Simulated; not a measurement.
## SiGe: strain energy, fitted

SiGe, P6_3mc, a = 3.904 Å, c = 6.454 Å. The structure is a Materials Project entry; whether it is the stable form wasn't checked. The program: r2SCAN, PAW, 500 eV, Γ-centred 12×12×4 mesh on 4 atoms, Gaussian smearing 0.02 eV; no spin polarisation. Series: equal strain along all axes, cell held, atoms relaxed; x is the strain in per cent. y is the free energy over the unstrained cell, V0 = 21.300 Å³/atom.

| x (%) | y (meV/atom) |
| --- | --- |
| -3.0 | ? |
| -2.0 | 21.59 |
| -1.0 | 5.20 |
| 0.0 | 0.00 |
| 1.0 | 4.89 |
| 2.0 | 18.85 |
| 3.0 | 40.94 |

**Question.** Fit y = c2 x² + c3 x³ to the other rows, turn c2 into a modulus, and predict the missing energy.

**Answer.** Least squares on the rows shown. y = 5.0564 x² − 0.16945 x³. In eV per unit strain² c2 is 50.56; the stiffness is B for this strain (E = 9/2 B V0 ε², shape held): 2 × 50.56 × 160.2 / (9 × 21.300) = 85 GPa. At x = -3.0 the fit asked for gives 50.08 meV/atom. The run gave 50.34 meV/atom, so the fit is 0.26 meV/atom too low, 0.52 % of the span of the series, against an rms of 0.02 meV/atom on the fitted rows. The row lies outside the fitted range. With a term in x⁴ added, a fit to the same known rows predicts 50.18 meV/atom, which recovers part of the miss; the known rows don't hold the rest.

Time and hardware: 14 of the runs behind this (inputs of 4 atoms) needed 5.6 to 17 s of wall time each (median 12 s), on one thread of AMD EPYC 9R45 (Zen 5). For example: r2SCAN single point, 5.6 s; r2SCAN relaxation (6 runs), 13 to 17 s each. The times give a sense of scale, and aren't a controlled comparison. The hosts were shared, so the times are rough. The program was a development build.
